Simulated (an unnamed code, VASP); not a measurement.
**Two plane-wave programs on Al2Cu**

INCAR

```
PREC = Accurate ; ENCUT = 600
EDIFF = 1E-6 ; ISMEAR = 0
SIGMA = 0.1 ; LREAL = F
LASPH = T ; NELM = 100
ALGO = Normal ; ISIF = 3
LWAVE = F ; LCHARG = F
GGA = PE ; IBRION = 2
NSW = 80 ; EDIFFG = -0.01
```

KPOINTS

```
regular mesh
0
Gamma
  14 14 8
```

The input POSCAR:

```
Al2Cu
1.0
    2.8496813698      0.0000000000      0.0000000000
    0.0000000000      2.8496813698      0.0000000000
    0.0000000000      0.0000000000      5.8244695531
Al Cu
2 1
Direct
    0.5000000000      0.5000000000      0.2831033282
    0.5000000000      0.5000000000      0.7168966718
    0.0000000000      0.0000000000      0.0000000000
```

Input for the unnamed code:

```yaml
crystal:
  lattice:
    - [2.8496813698, 0.0, 0.0]
    - [0.0, 2.8496813698, 0.0]
    - [0.0, 0.0, 5.8244695531]
  atoms:
    - { symbol: Al, position: [0.5, 0.5, 0.2831033282] }
    - { symbol: Al, position: [0.5, 0.5, 0.7168966718] }
    - { symbol: Cu, position: [0.0, 0.0, 0.0] }
basis:
  ecutwfc: 420
kpoints:
  mp_grid: { grid: [14, 14, 8] }
hamiltonian:
  xc: pbe
scf:
  occupations: { method: gaussian, width: 0.1 }
output:
  forces: true
  stress: true
  eigenvalues: true
relax:
  adjacent_minimum: "off"
  f_tol: 0.01
  max_steps: 60
  cell: { stress_tol: 0.1 }
```

Alike in both runs: task relaxation of cell and atoms; functional PBE; k mesh 14 × 14 × 8; occupations gaussian, width 0.1 eV; no spin polarisation.

|  | VASP | unnamed code |
| --- | --- | --- |
| version | VASP 6.6.1 | unnamed code |
| potentials or method | VASP PAW PBE potentials, release 64 (Al, Cu) | scalar-relativistic, plane waves, PAW |
| plane-wave cutoff (eV) | 600 | 420 |
| valence electrons in the cell | 17 | 25 |

The unnamed code gave:

```
gap on the k mesh at the Fermi level, each at its own relaxed structure (eV) : none
relaxed volume (Å³/atom)                                                     : 15.75
relaxed cell length with the largest relative difference (Å)                 : 5.827
energy change over the relaxation (meV/atom)                                 : -6
```

Estimate VASP's values.

gap on the k mesh at the Fermi level, each at its own relaxed structure (eV): none; relaxed volume (Å³/atom): 15.77; relaxed cell length with the largest relative difference (Å): 5.831; energy change over the relaxation (meV/atom): -6.

A gap of «none» marks a metal or a gap that the smearing closes. The two sets of potentials don't hold the same shells in valence.
